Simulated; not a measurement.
# Permittivity against band gap in insulators

Plane-wave DFT, PBEsol, scalar-relativistic PAW potentials, cutoff 420 eV, no spin-orbit coupling; no spin polarisation. Relaxed crystals; ε∞, Born charges and zone-centre modes by linear response, the static permittivity ε0 as ε∞ plus the sum over polar modes (harmonic, 0 K, means of the diagonal; stability checked at Γ only), gaps on the k mesh. A strong mode gives over 5 % of ε0 − ε∞.

| crystal | k mesh | gap (eV) | ε∞ | largest Born charge (e) | lowest strong polar mode (cm⁻¹) | ε0 |
| --- | --- | --- | --- | --- | --- | --- |
| BN (F-43m) | 12×12×12 | 4.30 | 4.63 | 1.90 | 1047 | 6.9 |
| BPO₄ (I-4) | 8×8×8 | 7.33 | 2.65 | 3.74 | 512 | 4.9 |
| BaF₂ (Fm-3m) | 6×6×6 | 6.86 | 2.42 | 2.62 | 180 | 8.5 |
| MgO (Fm-3m) | 10×10×10 | 4.62 | 3.25 | 1.98 | 388 | 10.4 |
| HfO₂ (P2_1/c) | 6×6×6 | 3.97 | 4.95 | 5.15 | 227 | 18.2 |

The lattice part ε0 − ε∞ is a sum over polar modes of terms that go as (mode charge)²/(Mω² V), with M the moving mass and V the cell volume. Mω² is the mode's spring constant, so weak springs, large Born charges and dense packing raise it. It is largest in HfO₂ (P2_1/c) (13.2), although BaF₂ (Fm-3m) has the lowest strong polar mode: frequency alone doesn't decide, since heavy atoms lower it without weakening the springs, and small charges or a roomy cell weaken the response.

Q: How thick may each film be at an equivalent oxide thickness of 1 nm, and which holds back direct tunnelling best?

A: A film of permittivity κ = ε0 and thickness t has the capacitance of SiO₂ (κ = 3.9) of thickness t × 3.9/κ, so t = κ/3.9 nm: BN (F-43m) 1.8 nm, BPO₄ (I-4) 1.3 nm, BaF₂ (Fm-3m) 2.2 nm, MgO (Fm-3m) 2.7 nm, HfO₂ (P2_1/c) 4.7 nm. The tunnelling current falls as exp(−2t√(2m*Φ)/ħ), so at fixed capacitance the exponent goes as κ√(m*Φ). Band offsets and tunnelling masses weren't computed; with a barrier in proportion to the gap and equal masses the measure is κ√E_g: HfO₂ (P2_1/c) 36, MgO (Fm-3m) 22, BaF₂ (Fm-3m) 22, BN (F-43m) 14, BPO₄ (I-4) 13. By it HfO₂ (P2_1/c) leads, with the highest κ too. A real choice also needs offsets of over 1 eV to both bands of the channel, stability against it, and few traps; Kohn–Sham gaps are too small and ε∞ somewhat too large, and films are often amorphous or of another phase.

Cost: about 86 core-minutes for the runs cited, on Arm Neoverse V1, Arm Neoverse V2 (shared hosts).